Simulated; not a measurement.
# SrLa2S4: ³³S NMR of the central transition

Cell: a computed structure from the Materials Project (it need not be an observed phase).

Space group I-42d (No. 122); a = 8.8231, c = 8.7856 Å.

```csv
site,Wyckoff,site symmetry,x,y,z
Sr,4b,-4..,0.0000,0.0000,0.5000
La,8d,.2.,0.7500,0.1294,0.8750
S,16e,1,0.1747,0.9256,0.1923
```

One atom of each set is listed; the run and its k-mesh use a cell of 14 atoms with edges of 7.63, 7.63, 7.63 Å.

All values are calculated (DFT, PBE, plane waves and PAW, scalar-relativistic, 420 eV cutoff, Γ-centred 5×5×5 k-points, Fermi–Dirac smearing 0.02 eV), not measured.

³³S has I = 3/2 and Q = -69.40 mb (Pyykkö 2018); at 23.5 T its Larmor frequency is ν₀ = 76.9 MHz. Only the quadrupole interaction is simulated: positions count from each site's isotropic chemical shift, and J coupling is left out, as are shift anisotropy and dipolar coupling, which fast spinning averages.

**Question.** Simulate the second-order pattern (fast magic-angle spinning, Gaussian broadening 0.3 kHz) of site S (4 La at 2.91–3.15 Å, 2 Sr at 2.99–3.18 Å).

**Answer.** The calculation gives C_Q = 2.78 MHz and η = 0.73, so ν_Q = 1.39 MHz and the centre of gravity lies at -38.5 ppm (-2.96 kHz).

| offset (kHz) | height |
| --- | --- |
| -7.214 | 0 |
| -6.970 | 2 |
| -6.726 | 7 |
| -6.482 | 8 |
| -6.238 | 10 |
| -5.994 | 17 |
| -5.750 | 22 |
| -5.506 | 23 |
| -5.262 | 24 |
| -5.019 | 26 |
| -4.775 | 28 |
| -4.531 | 30 |
| -4.287 | 33 |
| -4.043 | 39 |
| -3.799 | 68 |
| -3.555 | 100 |
| -3.311 | 85 |
| -3.067 | 79 |
| -2.823 | 87 |
| -2.579 | 85 |
| -2.335 | 67 |
| -2.091 | 56 |
| -1.847 | 50 |
| -1.603 | 46 |
| -1.359 | 42 |
| -1.115 | 39 |
| -0.871 | 37 |
| -0.627 | 35 |
| -0.383 | 33 |
| -0.139 | 22 |
| 0.105 | 4 |
| 0.349 | 0 |

Without spin–orbit coupling (the program notes it for La and Sr) the gradients can shift by some per cent, and by up to a factor of two, as the program warns.

Cost: the run behind this (14 atoms in its input) needed 99 s of wall time on one thread of Arm Neoverse V1. Command: `dft run input.yaml --threads 1 --pin off --max-ram 2560MiB --backend cpu --events-out ev --progress --plain --runs-dir out`. The host was shared with other jobs. The program was a development build.
